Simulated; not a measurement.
Input and command of a calculation (plane waves; scalar-relativistic PAW potentials unless the input names others):

```yaml
crystal:
  lattice:
    - [3.1731198222, 0.0, 0.0]
    - [0.0, 3.1731198222, 0.0]
    - [0.0, 0.0, 3.1786817707]
  atoms:
    - { symbol: Mn, position: [0.5, 0.5, 0.5], spin: 4.3 }
    - { symbol: Hg, position: [0.0, 0.0, 0.0] }
basis:
  ecutwfc: 420
kpoints:
  mp_grid: { grid: [0, 12, 12] }
hamiltonian:
  xc: lda
scf:
  occupations: { method: gaussian, width: 0.1 }
  max_iter: 100
output:
  forces: true
  eigenvalues: true
  stress: true
magnetization:
  spin_polarized: true
```

```bash
dft run input.yaml --threads 1 --pin off --max-ram 2560MiB --backend cpu --events-out ev --progress --plain --runs-dir out
```

**Question.** What will the program do with this input?

**Answer.** The program refuses it, because of a mesh with a zero (kpoints.mp_grid.grid: [12, 12, 12] → [0, 12, 12]). With the sound run's settings it is accepted.

Abridged log:
```
Error: invalid value for `kpoints.mp_grid.grid`: each dimension must be in 1..=255
```